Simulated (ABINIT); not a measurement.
Crystal: LiHg.

```xyz
2
Lattice="3.2870 0.0000 0.0000 0.0000 3.2870 0.0000 0.0000 0.0000 3.2870" Properties=species:S:1:pos:R:3 pbc="T T T"
Hg    1.6435    1.6435    1.6435
Li    0.0000    0.0000    0.0000
```

| Quantity | Value |
| --- | --- |
| Program | ABINIT 10.8.3 (patched build) |
| Task | single point |
| Functional | PBE |
| Potentials or basis | JTH PAW PBE v2.0 |
| Cutoff | 517 eV |
| k mesh | 8 × 8 × 8 |
| Occupations | fermi-dirac, width 0.05 eV |
| Spin | no spin polarisation |

On this cell: pressure 1.8 GPa; largest force zero by symmetry; band gap on the k mesh none (metal or under the smearing width).

The same run follows on a disturbed copy (atoms moved at random, drawn with an rms of 0.05 Å):

```
CELL_PARAMETERS angstrom
3.28700 0.00000 0.00000
0.00000 3.28700 0.00000
0.00000 0.00000 3.28700
ATOMIC_POSITIONS crystal
Hg 0.50996 0.50793 0.51465
Li 0.98446 0.99855 0.98433
```

Question: What does the disturbed cell give?

Answer: The energy (extrapolated to zero smearing) moves by +7.9 meV/atom; pressure 2.0 GPa; largest force 0.240 eV/Å; band gap on the k mesh none (metal or under the smearing width).

Forces on the atoms (eV/Å):
```
Hg  -0.151 -0.056 -0.178
Li   0.151  0.056  0.178
```

Stress tensor (GPa, compression positive):
```
2.03 0.07 0.23
0.07 2.11 0.09
0.23 0.09 2.00
```

Of two timed runs behind this (PBE single point; inputs of 2 atoms), the shorter took 18 s of wall time and the longer 94 s, on one thread of Arm Neoverse V2. Launch command: `abinit run.abi > log 2>&1`. The hosts were shared, so the times are rough.
